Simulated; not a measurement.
## Si₃N₄: competing structures

All numbers below come from an electronic-structure code, DFT PBE, scalar-relativistic, plane waves, PAW. Settings: cutoff 420 eV, Γ-centred meshes spaced at most about 0.3 Å⁻¹, and about 0.25 Å⁻¹ or finer for metals (2π included), Gaussian smearing. No spin polarisation.

Energies over the elements count from the elements' standard structures at the same level (N₂ as a molecule), with no fitted energy shifts.

Temperature and zero-point effects are left out. The comparison covers the computed candidates alone. Weakly bound directions are ill-defined at this level, which has no dispersion term (P-3m1), and this can change margins and order among such cells. Kohn–Sham gaps at this level usually fall short of measured ones. The zero gap of Pm-3m, Pm-3n, Fm-3m may come from the functional, which often closes small gaps. A magnetic state wasn't ruled out in cells without spin, among them P-6m2.

Invented guesses and database cells were relaxed alike, and ends that match in structure were merged. ΔE counts from the first row. Coordination counts N atoms around Si (those within 1.25 times the shortest such distance or 1.15 times the sum of covalent radii, 1.27 where that leaves under three; a slash parts the counts of unlike sites). The ends were matched against large subsets of the Crystallography Open Database and the Materials Project, so a missing match doesn't prove that a structure is unreported.

| # | reached from | type and space group | atoms | Å³/atom | coordination | ΔE (meV/atom) | gap on mesh (eV) | in databases |
| --- | --- | --- | --- | --- | --- | --- | --- | --- |
| 1 | a measured cell (COD) | P6_3/m (No. 176) | 14 | 10.6 | Si 4 | 0 | 4.27 | COD |
| 2 | a cell as deposited in COD | I-43d (No. 220) | 14 | 9.8 | Si 4 | 99 | 4.04 | COD |
| 3 | a Materials Project cell | Fd-3m (No. 227) | 14 | 8.4 | Si 4/6 | 143 | 3.34 | Materials Project, matches COD |
| 4 | 3-, 4-connected net | P-43m (No. 215) | 7 | 10.1 | Si 4 | 243 | 2.73 | no match |
| 5 | a relaxed cell, shaken at random and relaxed again | R3 (No. 146) | 7 | 10.4 | Si 4 | 384 | 3.80 | no match |
| 6 | Ni3O4 type (Cmmm) | Cmmm (No. 65) | 7 | 8.4 | Si 6 | 616 | 0.82 | no match |
| 7 | Nb3S4 type (P-3m1) | P-3m1 (No. 164) | 7 | 10.9 | Si 3/6 | 941 | 0.95 | no match |
| 8 | W3N4 type (Pm-3m) | Pm-3m (No. 221) | 7 | 8.0 | Si 6 | 1069 | 0.00 | no match |
| 9 | 3-, 4-connected net | Pm-3n (No. 223) | 14 | 10.0 | Si 4 | 1341 | 0.00 | no match |
| 10 | 3-, 4-connected net | Fm-3m (No. 225) | 14 | 11.7 | Si 4 | 1452 | 0.00 | no match |
| 11 | ordered vacancies on the cation sites of tungsten carbide | P-6m2 (No. 187) | 7 | 9.2 | Si 6 | 1548 | 0.00 | no match |

The lowest: Space group P6_3/m (No. 176), hexagonal, a = 7.663 Å, c = 2.927 Å. Si has 4 N at 1.74–1.75 Å; around N on a site of symmetry m lie 3 Si at 1.75 Å; N on a site of symmetry -6 has 3 Si at 1.74 Å. Its energy over the elements is −1.061 eV/atom. It is a structure that the Crystallography Open Database (COD) lists.

```xyz
14
Lattice="7.6634 0.0000 0.0000 -3.8317 6.6367 0.0000 0.0000 0.0000 2.9265" Properties=species:S:1:pos:R:3 pbc="T T T"
Si    5.2218    1.1614    0.7316
Si    1.6051    5.1029    2.1949
Si    4.0466    3.9415    0.7316
Si   -1.3901    5.4752    2.1949
Si    2.2266    1.5337    0.7316
Si   -0.2149    2.6952    2.1949
N    -1.0281    2.1901    0.7316
N     5.2526    0.2047    2.1949
N     2.4491    4.6513    0.7316
N     4.8598    4.4466    2.1949
N    -1.4210    6.4320    0.7316
N     1.3826    1.9854    2.1949
N     0.0000    4.4244    2.1949
N     3.8317    2.2122    0.7316
```

The second: Space group I-43d (No. 220), cubic, a = 6.490 Å. Around Si lie 4 N at 1.76 Å; around N lie 3 Si at 1.76 Å. Counting N atoms around Si, the first and the second both have Si 4. Shaken at random and relaxed again, row 11 falls into row 5, 1.16 eV/atom lower, so it is a saddle point or a shallow minimum. Cells without such a test can be saddle points. Some structure types and database cells were kept out of the candidates from the start, so a known form may be missing.
